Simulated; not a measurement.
# RbBiS$_{2}$: one input, then a changed one

The cell is the one relaxed in the Materials Project (mp-30041), not relaxed further here; entries there can be hypothetical.

First run: DFT, PBEsol, PAW with the program's default frozen-core files, scalar-relativistic.

Command: `dft run input.yaml --threads 1 --pin off --max-ram 4096MiB --backend cpu --events-out ev --progress --plain --runs-dir out` The run took 23 s on 1 thread of Intel(R) Xeon(R) 6975P-C (Granite Rapids), on a shared host.

```yaml
crystal:
  lattice:
    - [2.0777462497, 1.1995873566, 7.7138507883]
    - [-2.0777462497, 1.1995873566, 7.7138507883]
    - [0.0, -2.3991747131, 7.7138507883]
  atoms:
    - { symbol: Rb, position: [0.5, 0.5, 0.5] }
    - { symbol: Bi, position: [0.0, 0.0, 0.0] }
    - { symbol: S, position: [0.73384964, 0.73384964, 0.73384964] }
    - { symbol: S, position: [0.26615036, 0.26615036, 0.26615036] }
kpoints:
  mp_grid: { grid: [8, 8, 8] }
  band_path:
    path:
      - [0.0, 0.0, 0.0]
      - [0.5, 0.5, 0.5]
      - [0.8172109207, 0.1827890793, 0.5]
      - [0.5, -0.1827890793, 0.1827890793]
      - [0.5, 0.0, 0.0]
      - [0.0, 0.0, 0.0]
      - [0.3413945397, -0.3413945397, 0.0]
      - [0.6586054603, 0.0, 0.3413945397]
      - [0.5, 0.0, 0.5]
    npoints: 14
scf:
  occupations: { method: fermi_dirac, width: 0.03 }
hamiltonian:
  xc: pbesol
  pseudopotentials: { kind: paw }
output:
  forces: true
  stress: true
  eigenvalues: true
  efg: { contact_densities: true }
  populations: true
  bader: true
  dos: { projected: true, de: 0.2, e_range: [-14, 8] }
  write_density: true
  write_potential: true
  elf: true
  volumetric_format: npy
```

Result: converged; pressure -1.20 GPa; largest force 0.033 eV/Å; gap on the k mesh 1.29 eV; 6 SCF iterations.

No spin–orbit coupling, which matters for the heavy atoms here.

The input is then changed:

```diff
@@ -10,5 +10,5 @@
     - { symbol: S, position: [0.26615036, 0.26615036, 0.26615036] }
 kpoints:
-  mp_grid: { grid: [8, 8, 8] }
+  mp_grid: { grid: [10, 10, 10] }
   band_path:
     path:
@@ -24,5 +24,6 @@
     npoints: 14
 scf:
-  occupations: { method: fermi_dirac, width: 0.03 }
+  occupations: { method: tetrahedron_uncorrected }
+  eigensolver: { kind: davidson }
 hamiltonian:
   xc: pbesol
@@ -34,9 +35,3 @@
   efg: { contact_densities: true }
   populations: true
-  bader: true
-  dos: { projected: true, de: 0.2, e_range: [-14, 8] }
-  write_density: true
-  write_potential: true
-  elf: true
-  volumetric_format: npy
```

Predict the outcome of the changed run.

It converged; energy at zero smearing -0.1 meV/atom from the first run; pressure -1.20 GPa; largest force 0.034 eV/Å; gap on the k mesh 1.29 eV; 6 SCF iterations.
